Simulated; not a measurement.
**ZnH₃CNO₃ — Zn-67 NMR of the central transition**

Cell: a Materials Project structure (computed, not necessarily an observed phase), atoms as given.

Space group Pna2_1 (No. 33); a = 9.3543, b = 7.4940, c = 5.3238 Å.

```csv
site,Wyckoff,site symmetry,x,y,z
Zn,4a,1,0.6475,0.6750,0.7577
H5,4a,1,0.8882,0.4545,0.5513
H9,4a,1,0.0379,0.3589,0.4577
H13,4a,1,0.9404,0.2669,0.6840
C,4a,1,0.8809,0.8519,0.5170
N,4a,1,0.9361,0.3345,0.5171
O25,4a,1,0.5154,0.6138,0.4869
O29,4a,1,0.8428,0.7120,0.6410
O33,4a,1,0.7139,0.4533,0.9210
```

One atom of each set is listed.

Computed with an electronic-structure code: DFT, PBE, plane waves and PAW (field gradients read without the response of the frozen cores, which leaves them typically 4 to 6 % off), scalar-relativistic, 420 eV cutoff, Γ-centred 3×3×4 k-points, Fermi–Dirac smearing 0.02 eV.

Zn-67 has I = 5/2 and Q = 122.0 mb (Pyykkö 2018); at 23.5 T its Larmor frequency is ν₀ = 62.7 MHz. Only the quadrupole interaction is simulated: positions count from each site's isotropic chemical shift, and shift anisotropy, dipolar and J coupling are left out.

**Question.** What does the Zn-67 spectrum (static powder) show for each site?

**Answer.** 

| site | first shell | C_Q (MHz) | η | P_Q (MHz) | δ_QIS (ppm) | breadth (kHz) |
| --- | --- | --- | --- | --- | --- | --- |
| Zn | 3 O at 1.95–1.98 Å, 1 N at 1.99 Å; also 3 O at 2.91–3.04 Å | 11.2 | 0.85 | 12.4 | -235 | 110 |

δ_QIS = −(ν_Q²/30ν₀²)[I(I+1) − 3/4](1 + η²/3) × 10⁶ ppm with ν_Q = 3|C_Q|/[2I(2I−1)]; it falls as 1/B₀² in ppm, and the breadth as 1/B₀ in kHz.

At this cell the principal stresses reach 5 GPa in size with PBE, which can matter for small gradients. The largest force is 0.4 eV/Å, so the atoms aren't at the calculated equilibrium and relaxing them would move these values.

Hardware: 1 thread of Arm Neoverse V2 (aarch64; 8 cores open to the job, memory cap 2.5 GiB, no GPU), a shared host with a load of 0.4 a core. Wall time 91 s, CPU time 91 s, peak memory 0.8 GiB.
